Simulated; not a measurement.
# CuF2 (P2_1/c): reference runs

Aim: a first look at CuF2 with PBE, on the cell as given and on a disturbed one.

Everything below comes from runs of the program. Logs are shortened: lines on timing, memory, paths and dates and some standing lists are left out, and cuts for length are marked.

## 1. The structure

Symmetry: P2_1/c, No. 14, monoclinic system. Conventional cell: a = 3.320 Å, b = 4.540 Å, c = 5.343 Å, α = 90.00°, β = 121.44°, γ = 90.00°. Cu (site symmetry -1) is surrounded by 4 F at 1.91 to 1.93 Å. F (site symmetry 1) has 2 Cu at 1.91 to 1.93 Å as nearest neighbours.

## 2. Single point, PBE

File input.yaml:

```yaml
crystal:
  lattice:
    - [3.32, 0.0, 0.0]
    - [0.0, 4.54, 0.0]
    - [-2.7868682953, 0.0, 4.5589330534]
  atoms:
    - { symbol: Cu, position: [0.0, 0.5, 0.5] }
    - { symbol: Cu, position: [0.0, 0.0, 0.0] }
    - { symbol: F, position: [0.256, 0.2, 0.8] }
    - { symbol: F, position: [0.744, 0.7, 0.7] }
    - { symbol: F, position: [0.744, 0.8, 0.2] }
    - { symbol: F, position: [0.256, 0.3, 0.3] }
hamiltonian:
  xc: pbe
  pseudopotentials: { kind: paw }
kpoints:
  mp_grid: { grid: [9, 6, 6] }
scf:
  occupations: { method: fermi_dirac, width: 0.05 }
output:
  forces: true
  stress: true
  eigenvalues: true
```

Potentials or basis: built-in PAW.

On the command line:

```
dft run input.yaml --threads 2 --pin off --max-ram 5120MiB --backend cpu --events-out ev --progress --plain --runs-dir out
```

The log of the run:

```text
Warning: RAYON_NUM_THREADS=2 ignored (pool sized by the plan → 2); use --threads N
Engine: dft, aarch64-unknown-linux-gnu
Pseudopotentials: kind: paw
Pseudopotential: Cu, paw, valence charge 19, recommended cutoff 420 eV (normal), Cu.paw
Pseudopotential: F, paw, valence charge 7, recommended cutoff 420 eV (normal), F.paw
Functional definition: PBE
  parameter kappa = 0.804
  parameter beta = 0.06672455060314922
  exchange = pbe_x(kappa = kappa, mu = beta*pi^2/3)
  correlation = pbe_c(beta = beta)
Crystal: 6 atoms, lattice volume = 68.716 Å³
Basis set: ecut = 420 eV, 1353 PW (Γ), exchange–correlation on 48×64×72 points (8 copies of the dense FFT grid, shifted against one another)
Bands: 40, of which v1, the nominal top of the filled ones, is band 33 counted from 1 (32 counted from 0)
Symmetry: 4 space group operations
Space group: P21/c (ITA 14), of the structure as read, at distance tolerance 4.1e-5 Å
k-points: 112 of 324
Non-local potential: Cu, projectors of the file, l = 0: 3, l = 1: 2, l = 2: 3, l = 3: 1
Non-local potential: F, projectors of the file, l = 0: 2, l = 1: 2, l = 2: 1
PAW form: soft (Blöchl's): semilocal exchange-correlation on the pseudo side does not see the compensation charge
PAW one-centre angular grid: Cu, 590 points (default); XC on 64 Gauss nodes
PAW one-centre angular grid: F, 110 points (default); XC on 64 Gauss nodes
Initial density: superposition of atomic densities (neutral atoms: chi_scale 0, normalization atom), corrected by the library's trained network
Initial wavefunctions: pseudopotential atomic-orbital guess
Functional: x = pbe(κ = 0.804, μ = 0.2195149727645171), c = pbe(β = 0.06672455060314922)
SCF iter   1: F=—  HF=-16481.448411 eV  |F-HF|=—  |Δ(HF+E_count)|=         —  Δρ=3.57e-3  dr2=1.83e-3  ethr=1.77e-3  ⟨swp⟩=5.5  Hψ=17106  notcnv=0  defer=27
preconditioner: auto → LDOS  [metal: Δε(μ)=0.004 eV  Ē_g=14.876 eV  σ=0.050 eV  W_gap=0.02  n_scr=22 (ndim 8)  ℏωp=31.7 eV  f_vac=0.178  D(μ)=4.58/eV (n_scr^D=48)  β→1.0]
SCF iter   2: F=—  HF=-16481.450166 eV  |F-HF|=—  |Δ(HF+E_count)|=   1.76e-3  Δρ=2.34e-3  dr2=1.25e-3  ethr=2.77e-6  ⟨swp⟩=2.0  Hψ=9647  notcnv=0  defer=209
SCF iter   3: F=—  HF=-16481.449452 eV  |F-HF|=—  |Δ(HF+E_count)|=   7.15e-4  Δρ=1.08e-3  dr2=4.34e-4  ethr=1.90e-6  ⟨swp⟩=2.0  Hψ=7962  notcnv=0  defer=209
SCF iter   4: F=—  HF=-16481.449349 eV  |F-HF|=—  |Δ(HF+E_count)|=   1.03e-4  Δρ=5.63e-4  dr2=1.60e-4  ethr=6.57e-7  ⟨swp⟩=2.0  Hψ=5332  notcnv=0  defer=209
SCF iter   5: F=—  HF=-16481.449348 eV  |F-HF|=—  |Δ(HF+E_count)|=   4.71e-7  Δρ=4.92e-4  dr2=1.05e-4  ethr=2.42e-7  ⟨swp⟩=1.0  Hψ=4269  notcnv=0  defer=209
SCF iter   6: F=—  HF=-16481.449322 eV  |F-HF|=—  |Δ(HF+E_count)|=   2.61e-5  Δρ=1.47e-4  dr2=7.71e-6  ethr=1.59e-7  ⟨swp⟩=2.0  Hψ=5295  notcnv=0  defer=209
SCF iter   7: F=—  HF=-16481.449345 eV  |F-HF|=—  |Δ(HF+E_count)|=   2.33e-5  Δρ=2.88e-5  dr2=2.54e-7  ethr=1.17e-8  ⟨swp⟩=2.5  Hψ=6618  notcnv=0  defer=209
SCF iter   8: F=-16481.449345 eV  HF=-16481.449345 eV  |F-HF|=9.23e-9  |Δ(HF+E_count)|=   2.20e-7  Δρ=3.38e-6  dr2=2.93e-9  ethr=1.52e-10  ⟨swp⟩=8.1  Hψ=20097  notcnv=0
SCF 1 converged in 8 iterations: F = -16481.449345 eV  dr2 = 2.93e-9
SCF converged after 8 iterations
Free energy (F): -16481.449345 eV
Harris-Foulkes:  -16481.449345 eV  (|F-HF|=9.23e-9)
Internal energy: -16481.410404 eV  (E = F + TS)
E sigma→0 (E₀):  -16481.429875 eV
Entropy (-TS):   -0.038941 eV (-6.490 meV/atom)
Fermi energy:    6.355677 eV
--- Per-component energies (eV) ---
  E_band       = -1179.055171
  E_kinetic    = 1414.877139
  E_local      = -12645.757092  (includes V_loc(G=0)·N_el)
  E_nonlocal   = 1082.617013
  E_hartree    = 5385.415699
  E_xc         = -492.457904
  E_vxc        = -632.410632  (∫ρ·V_xc dr)
  E_paw        = -4129.270498  (= ΣΔE_a)
  E_vpaw       = -1169.219549  (= ΣTr[D̂ρ^β])
  E_aug_tail   = 0.008790  (compensation charges beyond the density's cutoff)
  E_ewald      = -7096.843550
  E_smearing   = -0.038941  (= −TS)
  E_closure    = 0.000000  (closes the sum)
  Σ components = -16481.449345   (vs F -16481.449345, Δ=0.00e0)
--- Forces (eV/Å), atoms counted from 1 ---
  atom   1  Cu     0.00000000     0.00000000     0.00000000
  atom   2  Cu     0.00000000     0.00000000     0.00000000
  atom   3  F      0.07145827     0.16594207    -0.16570470
  atom   4  F     -0.07145827     0.16594207     0.16570470
  atom   5  F     -0.07145827    -0.16594207     0.16570470
  atom   6  F      0.07145827    -0.16594207    -0.16570470
  max |Σ_I F_I| component: 2.78e-17 eV/Å
--- Stress (GPa, compression-positive) ---
        5.064732      -0.000000      -1.015076
        0.000000       5.305466      -0.000000
       -1.015072      -0.000000       5.219534
  P = ⅓ Tr σ = 5.1966 GPa (51.966 kbar)
--- Band table (eV; the first three rows and the last of 112) ---
  k-point 0: bands = ["-105.5048", "-105.5047", "-63.1524", "-63.1521", "-63.0962", "-63.0954", "-62.4093", "-62.4092", "-17.1423", "-16.3503", "-16.3429", "-16.3002", "-1.0583", "0.0403", "0.7470", "1.0356", "1.2762", "1.2908", "1.4146", "1.9701", "2.8536", "3.2339", "3.2454", "3.4755", "4.4241", "4.6042", "4.6708", "4.7653", "4.9255", "5.2172", "5.5036", "6.1434", "6.3110", "7.0809", "9.6342", "15.0296", "15.1534", "15.9515", "19.0669", "19.9221"]
  k-point 1: bands = ["-105.5048", "-105.5047", "-63.1524", "-63.1521", "-63.0962", "-63.0955", "-62.4093", "-62.4092", "-17.0965", "-16.4324", "-16.3359", "-16.2775", "-0.9184", "0.0750", "0.8032", "0.9953", "1.2211", "1.3406", "1.4106", "1.9256", "2.6928", "2.9467", "3.1553", "3.4471", "4.5436", "4.6583", "4.8054", "4.8334", "4.9637", "5.2725", "5.4573", "6.1059", "6.2867", "6.9823", "10.0074", "14.5492", "15.1901", "16.2006", "19.3233", "19.4506"]
  k-point 2: bands = ["-105.5048", "-105.5047", "-63.1524", "-63.1522", "-63.0960", "-63.0956", "-62.4093", "-62.4093", "-16.9688", "-16.5932", "-16.3173", "-16.2762", "-0.5423", "0.1181", "0.7967", "0.9263", "1.1602", "1.3503", "1.5482", "1.9048", "2.2281", "2.4786", "3.0829", "3.3298", "4.7522", "4.7820", "4.8925", "4.9773", "5.0409", "5.3035", "5.5897", "6.0207", "6.2459", "6.7022", "10.9586", "13.4432", "15.6032", "16.2994", "19.1172", "19.4314"]
  k-point 111: bands = ["-105.5046", "-105.5046", "-63.1532", "-63.1532", "-63.0958", "-63.0958", "-62.4099", "-62.4099", "-16.5887", "-16.5887", "-16.3739", "-16.3739", "-0.3472", "-0.3472", "0.5387", "0.5387", "0.8782", "0.8782", "1.7598", "1.7598", "2.6173", "2.6173", "3.1886", "3.1886", "4.7652", "4.7652", "4.9200", "4.9200", "5.1733", "5.1733", "5.4057", "5.4057", "6.4377", "6.4377", "14.5444", "14.5444", "16.2230", "16.2230", "18.0319", "18.0319"]
```

Run time: 9.4 s. Hardware: 2 threads of Arm Neoverse V1, shared host; peak memory 0.48 GiB.

Results:

* Free energy: -16481.4493 eV
* Pressure: 5.2 GPa
* Largest force: 0.245 eV/Å
* Band gap on the k mesh: none (metal or under the smearing width)

Forces on the atoms (eV/Å):
```
Cu   0.000  0.000  0.000
Cu   0.000  0.000  0.000
F    0.071  0.166 -0.166
F   -0.071  0.166  0.166
F   -0.071 -0.166  0.166
F    0.071 -0.166 -0.166
```

Stress tensor (GPa, compression positive):
```
 5.06  0.00 -1.02
 0.00  5.31  0.00
-1.02  0.00  5.22
```

Caveat: the pressure holds a Pulay correction of +0.8 GPa for the finite cutoff; the run has no spin polarisation; semilocal functionals often make such compounds metallic where correlation or magnetic order opens a gap, which also shifts bond lengths. With open d or f shells a metallic result of PBE can be an artefact of self-interaction; +U or a hybrid may open a gap.

## 3. Single point, PBE (atoms moved at random, drawn with an rms of 0.05 Å)

File input.yaml:

```yaml
crystal:
  lattice:
    - [3.32, 0.0, 0.0]
    - [0.0, 4.54, 0.0]
    - [-2.7868682953, 0.0, 4.5589330534]
  atoms:
    - { symbol: Cu, position: [0.011342, 0.512281, 0.503339] }
    - { symbol: Cu, position: [-0.005125, -0.017378, -0.003376] }
    - { symbol: F, position: [0.253779, 0.200746, 0.805436] }
    - { symbol: F, position: [0.754014, 0.707078, 0.704291] }
    - { symbol: F, position: [0.766315, 0.801803, 0.218062] }
    - { symbol: F, position: [0.260452, 0.291869, 0.31074] }
hamiltonian:
  xc: pbe
  pseudopotentials: { kind: paw }
kpoints:
  mp_grid: { grid: [9, 6, 6] }
scf:
  occupations: { method: fermi_dirac, width: 0.05 }
output:
  forces: true
  stress: true
  eigenvalues: true
```

Potentials or basis: built-in PAW.

On the command line:

```
dft run input.yaml --threads 2 --pin off --max-ram 5120MiB --backend cpu --events-out ev --progress --plain --runs-dir out
```

The log of the run:

```text
Warning: RAYON_NUM_THREADS=2 ignored (pool sized by the plan → 2); use --threads N
[... 9 set-up lines as earlier in the session ...]
Crystal: 6 atoms, lattice volume = 68.716 Å³
Basis set: ecut = 420 eV, 1353 PW (Γ), exchange–correlation on 48×64×72 points (8 copies of the dense FFT grid, shifted against one another)
Bands: 40, of which v1, the nominal top of the filled ones, is band 33 counted from 1 (32 counted from 0)
Symmetry: 1 space group operations
Space group: P1 (ITA 1), of the structure as read, at distance tolerance 4.1e-5 Å
k-points: 164 of 324 (time reversal used)
[... 8 set-up lines as earlier in the session ...]
SCF iter   1: F=—  HF=-16481.318134 eV  |F-HF|=—  |Δ(HF+E_count)|=         —  Δρ=3.80e-3  dr2=2.86e-3  ethr=1.77e-3  ⟨swp⟩=5.5  Hψ=25145  notcnv=0  defer=50
preconditioner: auto → LDOS  [metal: Δε(μ)=0.001 eV  Ē_g=14.898 eV  σ=0.050 eV  W_gap=0.00  n_scr=22 (ndim 8)  ℏωp=31.7 eV  f_vac=0.177  D(μ)=4.19/eV (n_scr^D=40)  β→1.0]
SCF iter   2: F=—  HF=-16481.319880 eV  |F-HF|=—  |Δ(HF+E_count)|=   1.75e-3  Δρ=2.46e-3  dr2=1.50e-3  ethr=4.33e-6  ⟨swp⟩=2.0  Hψ=14123  notcnv=0  defer=308
SCF iter   3: F=—  HF=-16481.319121 eV  |F-HF|=—  |Δ(HF+E_count)|=   7.59e-4  Δρ=1.18e-3  dr2=5.55e-4  ethr=2.27e-6  ⟨swp⟩=2.0  Hψ=11672  notcnv=0  defer=308
SCF iter   4: F=—  HF=-16481.319006 eV  |F-HF|=—  |Δ(HF+E_count)|=   1.15e-4  Δρ=5.42e-4  dr2=1.42e-4  ethr=8.41e-7  ⟨swp⟩=2.1  Hψ=8188  notcnv=0  defer=308
SCF iter   5: F=—  HF=-16481.319001 eV  |F-HF|=—  |Δ(HF+E_count)|=   4.81e-6  Δρ=4.05e-4  dr2=7.57e-5  ethr=2.14e-7  ⟨swp⟩=1.0  Hψ=6252  notcnv=0  defer=308
SCF iter   6: F=—  HF=-16481.318996 eV  |F-HF|=—  |Δ(HF+E_count)|=   5.32e-6  Δρ=1.71e-4  dr2=1.42e-5  ethr=1.15e-7  ⟨swp⟩=2.0  Hψ=7675  notcnv=0  defer=308
SCF iter   7: F=—  HF=-16481.318994 eV  |F-HF|=—  |Δ(HF+E_count)|=   1.35e-6  Δρ=6.80e-5  dr2=2.47e-6  ethr=2.16e-8  ⟨swp⟩=2.1  Hψ=7817  notcnv=0  defer=308
SCF iter   8: F=—  HF=-16481.318994 eV  |F-HF|=—  |Δ(HF+E_count)|=   9.44e-8  Δρ=3.68e-5  dr2=8.30e-7  ethr=3.74e-9  ⟨swp⟩=1.5  Hψ=7926  notcnv=0  defer=308
SCF iter   9: F=-16481.318994 eV  HF=-16481.318994 eV  |F-HF|=6.74e-8  |Δ(HF+E_count)|=   3.36e-8  Δρ=1.20e-5  dr2=7.51e-8  ethr=1.52e-10  ⟨swp⟩=7.2  Hψ=28420  notcnv=0
SCF 1 converged in 9 iterations: F = -16481.318994 eV  dr2 = 7.51e-8
SCF converged after 9 iterations
Free energy (F): -16481.318994 eV
Harris-Foulkes:  -16481.318994 eV  (|F-HF|=6.74e-8)
Internal energy: -16481.283138 eV  (E = F + TS)
E sigma→0 (E₀):  -16481.301066 eV
Entropy (-TS):   -0.035856 eV (-5.976 meV/atom)
Fermi energy:    6.363646 eV
--- Per-component energies (eV) ---
  E_band       = -1180.419012
  E_kinetic    = 1415.454045
  E_local      = -12677.067594  (includes V_loc(G=0)·N_el)
  E_nonlocal   = 1082.468847
  E_hartree    = 5399.985367
  E_xc         = -492.636200
  E_vxc        = -632.654756  (∫ρ·V_xc dr)
  E_paw        = -4129.001388  (= ΣΔE_a)
  E_vpaw       = -1168.601151  (= ΣTr[D̂ρ^β])
  E_aug_tail   = 0.008696  (compensation charges beyond the density's cutoff)
  E_ewald      = -7080.494911
  E_smearing   = -0.035856  (= −TS)
  E_closure    = 0.000000  (closes the sum)
  Σ components = -16481.318994   (vs F -16481.318994, Δ=0.00e0)
--- Forces (eV/Å), atoms counted from 1 ---
  atom   1  Cu    -0.05691846    -1.14336061     0.59352841
  atom   2  Cu     0.16482966     1.50857899     1.01762258
  atom   3  F      0.05674860     0.29197479    -0.29363690
  atom   4  F     -0.13413569    -0.48789829    -0.39205374
  atom   5  F     -0.16217650     0.09549122    -0.43501553
  atom   6  F      0.13170137    -0.26478641    -0.49044940
  max |Σ_I F_I| component: 4.90e-5 eV/Å
--- Stress (GPa, compression-positive) ---
        5.696399       0.256529      -1.061068
        0.256507       6.965523       0.327156
       -1.061049       0.327159       7.206793
  P = ⅓ Tr σ = 6.6229 GPa (66.229 kbar)
--- Band table (eV; the first three rows and the last of 164) ---
  k-point 0: bands = ["-105.5314", "-105.5143", "-63.1828", "-63.1611", "-63.1418", "-63.1271", "-62.4131", "-62.4009", "-17.2944", "-16.6796", "-16.2720", "-16.0099", "-1.1670", "-0.1141", "0.6021", "1.0096", "1.2018", "1.2904", "1.3968", "2.0764", "2.8792", "3.0730", "3.2419", "3.6121", "4.4416", "4.5870", "4.6633", "4.7672", "4.9403", "5.2381", "5.5040", "6.0904", "6.2745", "7.1422", "9.6500", "15.0534", "15.1114", "16.0543", "19.0381", "19.8197"]
  k-point 1: bands = ["-105.5314", "-105.5143", "-63.1828", "-63.1611", "-63.1418", "-63.1271", "-62.4131", "-62.4009", "-17.2544", "-16.7154", "-16.2621", "-16.0307", "-1.0324", "-0.0856", "0.6602", "0.9915", "1.1966", "1.2736", "1.3632", "2.0499", "2.6829", "2.8888", "3.1645", "3.5351", "4.5524", "4.6467", "4.8028", "4.8212", "4.9810", "5.2912", "5.4589", "6.0513", "6.2501", "7.0350", "10.0239", "14.5456", "15.2220", "16.2637", "19.1984", "19.4983"]
  k-point 2: bands = ["-105.5315", "-105.5143", "-63.1828", "-63.1611", "-63.1418", "-63.1271", "-62.4131", "-62.4010", "-17.1477", "-16.8147", "-16.2362", "-16.0773", "-0.6759", "-0.0586", "0.7198", "0.9268", "1.1224", "1.2680", "1.4282", "2.0593", "2.1560", "2.5550", "3.1010", "3.3905", "4.7422", "4.7965", "4.8853", "4.9696", "5.0589", "5.2974", "5.5970", "5.9649", "6.2135", "6.7362", "10.9751", "13.4578", "15.6446", "16.3476", "19.0473", "19.4555"]
  k-point 163: bands = ["-105.5313", "-105.5142", "-63.1833", "-63.1615", "-63.1423", "-63.1276", "-62.4138", "-62.4016", "-16.9773", "-16.7454", "-16.2696", "-16.0603", "-0.6303", "0.0340", "0.2508", "0.6008", "0.8568", "1.2164", "1.6094", "1.8070", "2.1469", "2.6584", "2.9029", "3.2302", "4.5942", "4.8230", "4.8570", "4.9597", "5.1810", "5.2417", "5.3484", "5.5225", "6.0550", "6.8873", "13.5345", "15.3059", "16.0426", "16.9790", "17.7790", "18.6988"]
```

Wall time 26 s (2 threads of Arm Neoverse V1, shared host); peak memory 0.55 GiB.

What came out:

- Free energy: -16481.3190 eV
- Pressure: 6.6 GPa
- Largest force: 1.827 eV/Å
- Band gap on the k mesh: none (metal or under the smearing width)

Forces on the atoms (eV/Å):
```
Cu  -0.057 -1.143  0.594
Cu   0.165  1.509  1.018
F    0.057  0.292 -0.294
F   -0.134 -0.488 -0.392
F   -0.162  0.095 -0.435
F    0.132 -0.265 -0.490
```

Levels at points of the mesh, in eV from the Fermi level:
```
             k point  band 29  band 30  band 31  band 32  band 33  band 34  band 35  band 36  band 37  band 38
  (0.00, 0.00, 0.00)    -1.42    -1.13    -0.86    -0.27    -0.09     0.78     3.29     8.69     8.75     9.69
 (0.00, 0.00, -0.50)    -1.23    -1.21    -0.51    -0.48    -0.02     0.01     5.78     5.90     9.69     9.79
 (0.00, -0.50, 0.00)    -1.24    -1.16    -0.57    -0.49     0.06     0.08     5.75     5.95     9.48     9.81
(0.00, -0.50, -0.50)    -1.09    -1.09    -0.66    -0.65    -0.02    -0.01     7.11     7.15     8.03     8.36
```

Caveat: the pressure holds a Pulay correction of +0.8 GPa for the finite cutoff; the run has no spin polarisation; semilocal functionals often make such compounds metallic where correlation or magnetic order opens a gap, which also shifts bond lengths.
